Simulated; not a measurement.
**Ca2MgN2: Electric field gradients**

The cell is a Materials Project structure (computed, not necessarily an observed phase).

Space group P2_1/c (No. 14); a = 6.3679, b = 8.2399, c = 6.2349 Å, β = 98.28°.

```csv
site,Wyckoff,site symmetry,x,y,z
Ca1,4e,1,0.0757,0.1340,0.6907
Ca5,4e,1,0.6652,0.3656,0.5541
Mg,4e,1,0.3746,0.3889,0.8815
N13,4e,1,0.2717,0.9072,0.5556
N17,4e,1,0.2838,0.3413,0.5446
```

One atom of each set is listed.

Computed with an electronic-structure code: DFT, r2SCAN, plane waves and PAW, scalar-relativistic, 500 eV cutoff, Γ-centred 5×4×5 k-points, Fermi–Dirac smearing 0.02 eV.

C_Q = eQV_zz/h, which is 24.18 MHz for Q = 1 b and V_zz = 10²¹ V/m²; η = (V_xx − V_yy)/V_zz.

⁴³Ca: I = 7/2, Q = -40.80 mb; ²⁵Mg: I = 5/2, Q = 199.4 mb; ¹⁴N: I = 1, Q = 20.44 mb. Q values from Pyykkö, Mol. Phys. 116, 1328 (2018).

(1) Which values are expected at the nuclei?

Results:

(1) 

```json
{"site": "Ca1", "atoms": "4", "first shell": "4 N at 2.41–2.53 Å", "V_zz (10²¹ V/m²)": "-4.96", "η": "0.20", "C_Q (MHz)": "4.89"}
{"site": "Ca5", "atoms": "4", "first shell": "4 N at 2.40–2.52 Å", "V_zz (10²¹ V/m²)": "-4.83", "η": "0.42", "C_Q (MHz)": "4.77"}
{"site": "Mg", "atoms": "4", "first shell": "4 N at 2.13–2.27 Å", "V_zz (10²¹ V/m²)": "-1.65", "η": "0.17", "C_Q (MHz)": "-7.97"}
{"site": "N13", "atoms": "4", "first shell": "2 Mg at 2.15–2.24 Å, 4 Ca at 2.40–2.53 Å", "V_zz (10²¹ V/m²)": "2.14", "η": "0.76", "C_Q (MHz)": "1.06"}
{"site": "N17", "atoms": "4", "first shell": "2 Mg at 2.13–2.27 Å, 4 Ca at 2.41–2.52 Å", "V_zz (10²¹ V/m²)": "2.48", "η": "0.56", "C_Q (MHz)": "1.22"}
```

The run behind this (20 atoms in its input) needed 3.4 min on one thread of Arm Neoverse V2. The command was `dft run input.yaml --threads 1 --pin off --max-ram 2560MiB --backend cpu --events-out ev --progress --plain --runs-dir out`. The host was shared with other jobs. The program was a development build.
